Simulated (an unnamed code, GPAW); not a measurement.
This is a calculation of Cu3Ge for GPAW 26.7.0 (ASE script). The cell comes from a database or a generator and needn't be the stable form of this composition.

run.py

```python
from ase import Atoms
from ase.dft.bandgap import bandgap
from ase.io import write
from ase.units import Bohr, GPa
from gpaw import GPAW, PW, setup_paths
from gpaw.elf import elf_from_dft_calculation

setup_paths.insert(0, '.')

atoms = Atoms(['Ge', 'Cu', 'Cu', 'Cu'],
              cell=[[2.7283738311, 0.0, 0.0],
                    [-1.3641869156, 2.3628410488, 0.0],
                    [0.0, 0.0, 8.269485]],
              scaled_positions=[[0.0, 0.0, 0.0],
                                [0.6666666667, 0.3333333333, 0.257692],
                                [0.6666666667, 0.3333333333, 0.742308],
                                [0.0, 0.0, 0.5]],
              pbc=True)

calc = GPAW(mode=PW(600),
            xc='PBEsol',
            kpts={'size': (11, 11, 4), 'gamma': True},
            occupations={'name': 'fermi-dirac', 'width': 0.05},
            nbands=36,
            convergence={'density': 1e-05, 'energy': 1e-05},
            maxiter=150,
            txt='gpaw.txt')
atoms.calc = calc
energy = atoms.get_potential_energy()
forces = atoms.get_forces()
stress = atoms.get_stress()
calc.write('gs.gpw')
write('result.traj', atoms)
print(f'Energy: {energy:.6f} eV')
print('Forces (eV/A):')
print(forces.round(4))
print('Stress (GPa):', (stress / GPa).round(3))
print('Fermi level:', round(calc.get_fermi_level(), 4), 'eV')
print(f'Gap: {bandgap(calc)[0]:.4f} eV, direct: {bandgap(calc, direct=True)[0]:.4f} eV')

# fields on the real-space grid
write('density.cube', atoms, data=calc.get_pseudo_density() * Bohr**3)
write('potential.cube', atoms, data=calc.get_electrostatic_potential())
write('elf.cube', atoms, data=elf_from_dft_calculation(calc).data)
```

Potentials or basis: PAW data sets generated in the run's folder for this functional, pw.

Run with:

```console
$ gpaw-setup -f PBEsol Cu Ge
$ OMP_NUM_THREADS=1 python run.py
```

Problem. Set up the same calculation for the unnamed code. Potentials or basis there: all-electron LAPW, scalar-relativistic.

Solution. As run (cutoffs and basis follow the program's own potentials, and thresholds, step limits or extra output files can differ):

Contents of input.yaml:

```yaml
crystal:
  lattice:
    - [2.7283738311, 0.0, 0.0]
    - [-1.3641869156, 2.3628410488, 0.0]
    - [0.0, 0.0, 8.269485]
  atoms:
    - { symbol: Ge, position: [0.0, 0.0, 0.0] }
    - { symbol: Cu, position: [0.6666666667, 0.3333333333, 0.257692] }
    - { symbol: Cu, position: [0.6666666667, 0.3333333333, 0.742308] }
    - { symbol: Cu, position: [0.0, 0.0, 0.5] }
kpoints:
  mp_grid: { grid: [11, 11, 4] }
scf:
  occupations: { method: fermi_dirac, width: 0.05 }
hamiltonian:
  xc: pbesol
  pseudopotentials: { kind: all_electron, lapw: { basis_error: 0.001 } }
output:
  forces: true
  stress: true
  eigenvalues: true
  populations: true
```

Potentials or basis: all-electron LAPW, scalar-relativistic.

Launch:

```bash
$ dft run input.yaml --threads 2 --pin off --max-ram 8192MiB --backend cpu --events-out ev --progress --plain --runs-dir out
```

Both were run:

|  | GPAW | unnamed code |
| --- | --- | --- |
| Pressure | -4.5 GPa | -5.6 GPa |

Where the unnamed code's input types no cutoff or centring, it takes its own default and a Γ-centred mesh.

Pressure is positive in compression.

Wall times with 4 atoms in the input: PBEsol single point in the unnamed code, 43 s on 2 threads of Arm Neoverse V2. The hosts were shared with other jobs. The unnamed code was a development build.
